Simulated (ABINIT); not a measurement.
Set up this calculation in ABINIT 10.8.3 (patched build), as the native input.

```
Task                : equation of state
Functional          : PBE
Potentials or basis : JTH PAW PBE v2.0
Cutoff              : 435 eV
k mesh              : 11 × 11 × 11
Occupations         : fermi-dirac, width 0.05 eV
Spin                : no spin polarisation
Fine-grid cutoff    : 870.764 eV
```

Crystal: IrRu.

```
Ir Ru
1.0
     1.34814    0.77835    4.42578
    -1.34814    0.77835    4.42578
     0.00000   -1.55670    4.42578
Ir Ru
1 1
Direct
  0.00000 0.00000 0.00000
  0.50000 0.50000 0.50000
```

The cell comes from a database or a generator and needn't be the stable form of this composition.

The input as run:

run.abi

```
ndtset 7
getwfk -1
scalecart1 3*0.9795861087
scalecart2 3*0.9864848297
scalecart3 3*0.9932883884
scalecart4 3*1.0000000000
scalecart5 3*1.0066227096
scalecart6 3*1.0131594038
scalecart7 3*1.0196128224

pp_dirpath "./"
pseudos "Ir.GGA_PBE-JTH.xml, Ru.GGA_PBE-JTH.xml"

acell 3*1.0 Angstrom
rprim
     1.3481429083     0.7783506710     4.4257826307
    -1.3481429083     0.7783506710     4.4257826307
     0.0000000000    -1.5567013420     4.4257826307
ntypat 2
znucl 77 44
natom 2
typat 1 2
xred
     0.0000000000     0.0000000000     0.0000000000
     0.5000000000     0.5000000000     0.5000000000

ecut 16.0
pawecutdg 32.0
pawxcdev 0

kptopt 1
ngkpt 11 11 11
nshiftk 1
shiftk 0.0 0.0 0.0

ixc 11

nband 20
occopt 3
tsmear 0.00183747

nstep 100
tolvrs 1.0e-9

iomode 3
prtwf 1
prtden 0
prteig 0
prtebands 0
```

Potentials or basis: JTH PAW PBE v2.0.

Run with:

```sh
$ abinit run.abi > log 2>&1
```

It gave:

| Property | Result |
| --- | --- |
| Equilibrium volume | 14.13 Å³/atom |
| Bulk modulus at fixed shape and positions | 331 GPa |
| Pressure derivative of the bulk modulus | 5.0 |

Caveat: pressures at fixed basis lie under the slope of the energies; the cell was scaled at fixed shape and fractional positions, which overstates the stiffness of a crystal with free parameters, most of all of layers and chains; the atomic spheres overlap.

It took 11 min on 1 thread of Intel(R) Xeon(R) Platinum 8488C (Sapphire Rapids), on a shared host, peak memory 0.21 GiB.
